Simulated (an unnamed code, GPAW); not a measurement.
Cost and result for the equilibrium volume of TiPd

```
CELL_PARAMETERS angstrom
3.18000 0.00000 0.00000
0.00000 3.18000 0.00000
0.00000 0.00000 3.18000
ATOMIC_POSITIONS crystal
Pd 0.00000 0.00000 0.00000
Ti 0.50000 0.50000 0.50000
```

```tsv
rung	level	program and potentials	cutoff (eV)	k mesh	smearing	task	core time	chip	equilibrium volume (Å³/atom)	notes
LDA	LDA	unnamed code, all-electron LAPW, scalar-relativistic	-	8 × 8 × 8	fermi-dirac 0.05	relaxation of cell and atoms	20 s	Intel Xeon 6975P-C Granite Rapids	14.94	-
GGA + dispersion	PBEsol+D4	unnamed code, all-electron LAPW, scalar-relativistic	-	8 × 8 × 8	fermi-dirac 0.05	relaxation of cell and atoms	25 s	Intel Xeon Platinum 8488C Sapphire Rapids	15.21	-
GGA	PBEsol	unnamed code, all-electron LAPW, scalar-relativistic	-	8 × 8 × 8	fermi-dirac 0.05	relaxation of cell and atoms	27 s	Intel Xeon Platinum 8488C Sapphire Rapids	15.38	-
GGA + dispersion	BLYP+D4	unnamed code, all-electron LAPW, scalar-relativistic	-	8 × 8 × 8	fermi-dirac 0.05	relaxation of cell and atoms	29 s	Arm Neoverse V1	16.04	-
GGA	BLYP	unnamed code, all-electron LAPW, scalar-relativistic	-	8 × 8 × 8	fermi-dirac 0.05	relaxation of cell and atoms	37 s	Arm Neoverse V1	16.71	-
GGA + dispersion	BLYP+D3(BJ)	unnamed code, all-electron LAPW, scalar-relativistic	-	8 × 8 × 8	fermi-dirac 0.05	relaxation of cell and atoms	41 s	Arm Neoverse V1	15.08	-
GGA + dispersion	PBEsol+D3(BJ)	unnamed code, all-electron LAPW, scalar-relativistic	-	8 × 8 × 8	fermi-dirac 0.05	relaxation of cell and atoms	56 s	Intel Xeon Skylake/Cascade Lake	14.79	-
GGA + dispersion	PBEsol+D4	GPAW, PAW data sets generated for this functional	600	7 × 7 × 7	fermi-dirac 0.05	equation of state	-	Arm Neoverse V2	15.25	-
```

Times are single runs on shared hosts and different chips, so they are rough; meshes, cutoffs and the tasks' sizes weigh on the time. All rows: no spin polarisation. Smearing widths are in eV. For a metal such meshes aren't converged. Meshes differ between rows, which moves values too. Meshes are those of the run's cell of 2 atoms unless a note names another. Relaxations start from the cell shown or near it and stop with a little pressure left. Runs on faulty files, with rough fits or with known faults for this quantity aren't shown. PBE isn't shown for this crystal. No row holds spin-orbit coupling.

By rung: LDA 14.94; GGA + dispersion 14.79 to 16.04; GGA 15.38 to 16.71 (Å³/atom).

Without a dispersion term, the volume of TiPd grows from LDA (14.94 Å³/atom) through PBEsol (15.38) to BLYP (16.71). LDA overbinds the metallic d bonds, and gradient corrections weaken that binding. BLYP goes furthest, as its correlation part doesn't recover the uniform electron gas, a poor basis for a metal with delocalised electrons.

Dispersion shrinks the cell for both functionals, more with D3(BJ) than with D4, and more for BLYP than for PBEsol. PBEsol+D3(BJ) even falls below LDA. Pairwise attraction built from atomic polarisabilities probably overstates the pull between ions whose fluctuations the conduction electrons screen. The smaller volume is therefore no sign of a better description of the bonding, and BLYP+D3(BJ) lying near LDA reflects compensating contributions rather than similar physics.

The two PBEsol+D4 results, 15.21 and 15.25, differ far less than the functionals do. The cubic structure is the high-temperature parent of a martensite, and these volumes don't show whether it is stable against that distortion.
